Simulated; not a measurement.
# TiO2 with La replacing Ti — gradients around a point defect

Defect: La replacing Ti, cell charge -1, 36 atoms; a supercell of TiO2 (rutile type, P4_2/mnm) built from a Materials Project structure (computed, not necessarily an observed phase), with the ions relaxed around the defect (PBE).

Space group Pmmm (No. 47); a = 6.5052, b = 6.5052, c = 8.8776 Å.

| site | Wyckoff | site symmetry | x | y | z |
| --- | --- | --- | --- | --- | --- |
| La | 1b | mmm | 0.5000 | 0.0000 | 0.0000 |
| Ti2 | 2s | mm2 | 0.5000 | 0.0000 | 0.3434 |
| Ti4 | 1e | mmm | 0.0000 | 0.5000 | 0.0000 |
| Ti5 | 2r | mm2 | 0.0000 | 0.5000 | 0.3348 |
| Ti7 | 2q | mm2 | 0.0000 | 0.0000 | 0.1715 |
| Ti8 | 1c | mmm | 0.0000 | 0.0000 | 0.5000 |
| Ti10 | 2t | mm2 | 0.5000 | 0.5000 | 0.1701 |
| Ti11 | 1h | mmm | 0.5000 | 0.5000 | 0.5000 |
| O13 | 4w | .m. | 0.7151 | 0.0000 | 0.2026 |
| O14 | 2j | 2mm | 0.6998 | 0.0000 | 0.5000 |
| O16 | 4x | .m. | 0.1947 | 0.5000 | 0.1660 |
| O17 | 2l | 2mm | 0.1967 | 0.5000 | 0.5000 |
| O19 | 2o | m2m | 0.5000 | 0.6720 | 0.0000 |
| O20 | 4v | m.. | 0.5000 | 0.6949 | 0.3356 |
| O22 | 2m | m2m | 0.0000 | 0.1931 | 0.0000 |
| O23 | 4u | m.. | 0.0000 | 0.2014 | 0.3393 |

One atom of each set is listed.

The numbers come from a DFT calculation (PBE, plane waves and PAW, scalar-relativistic, 420 eV cutoff, Γ-centred 3×3×2 k-points, Fermi–Dirac smearing 0.01 eV, cell charge -1).

C_Q = eQV_zz/h, which is 24.18 MHz for Q = 1 b and V_zz = 10²¹ V/m²; η = (V_xx − V_yy)/V_zz.

Moments used: Q(139La) = 206.0 mb; Q(17O) = -25.58 mb; Q(47Ti) = 302.0 mb.

The last gradient column comes from a run on the pure host: its own cell of 6 atoms at the same lattice, PBE, 7×7×11 k-points, ions relaxed with PBE. Small differences can come from the two k-meshes. Its pressure is 4 GPa.

Task: What gradients do the nuclei at and around the defect feel?

Result: The run is not spin-polarised.

| site | atoms alike | distance (Å) | V_zz (10²¹ V/m²) | η | C_Q (MHz) | V_zz (η) in the pure host |
| --- | --- | --- | --- | --- | --- | --- |
| La | 1 | 0.00 | 20.4 | 0.45 | 102 | Ti -2.04 (0.18) |
| O19 | 2 | 2.13 | 2.23 | 0.95 | -1.38 | 2.42 (0.98) |
| O13 | 4 | 2.28 | 2.13 | 0.32 | -1.32 | 2.42 (0.98) |
| Ti2 | 2 | 3.05 | 6.04 | 0.67 | 44.1 | -2.04 (0.18) |
| O22 | 2 | 3.49 | 2.08 | 0.50 | -1.29 | 2.42 (0.98) |
| O20 | 4 | 3.58 | -2.43 | 0.78 | 1.50 | 2.42 (0.98) |
| Ti10 | 2 | 3.59 | -5.10 | 0.44 | -37.3 | -2.04 (0.18) |
| Ti7 | 2 | 3.59 | -5.53 | 0.71 | -40.4 | -2.04 (0.18) |
| O16 | 4 | 4.09 | 2.43 | 0.85 | -1.51 | 2.42 (0.98) |
| Ti8 | 1 | 5.50 | 1.04 | 0.67 | 7.56 | -2.04 (0.18) |
| O17 | 2 | 5.85 | -3.21 | 0.76 | 1.98 | 2.42 (0.98) |

The nearest sites are listed, then the nearest (where missing) and the farthest of each element: 11 of 16 sites, with |V_zz| up to 3.63 on the others.

Against the pure host, among the host's own atoms, the gradient tensor moves most on Ti7 at 3.59 Å, by 6.73 along its most changed direction (V_zz from -2.04 to -5.53, now along another axis); on O17, the farthest listed (5.85 Å), it moves by 0.81. On O19, Ti2, O20, Ti7, Ti8 and O17 the largest value lies along another axis than in the host, so the two V_zz can't be compared directly.

The impurity has 6 O at 2.13–2.28 Å.

The defect repeats with the cell of 36 atoms, so it feels its images. O22, Ti10, Ti7, O16, Ti8 and O17 lie about as near to a second image as to the first, so V_zz and η there (zeros too) aren't those beside a lone defect. The relaxation keeps the site symmetry mmm of the start, so the impurity can't leave its site; a start off the site could end lower. A uniform background compensates the cell's charge. Without spin–orbit coupling (the program notes it for La) the gradients can shift by some per cent, and by up to a factor of two, as the program warns. The cell keeps the host's lattice, and with the defect in it the PBE pressure is 15 GPa (in a charged cell this depends on the convention for the mean potential). Where η is near 1 the sign of V_zz means little.

Time and hardware: of two timed runs behind this (inputs of 6 to 36 atoms), the shorter took 11 s of wall time and the longer 2.6 min, on one thread of Arm Neoverse V2 or Intel Xeon 6975P-C (Granite Rapids). Launch command: `dft run input.yaml --threads 1 --pin off --max-ram 3072MiB --backend cpu --events-out ev --progress --plain --runs-dir out`. The machines were shared, and the program was a development build.
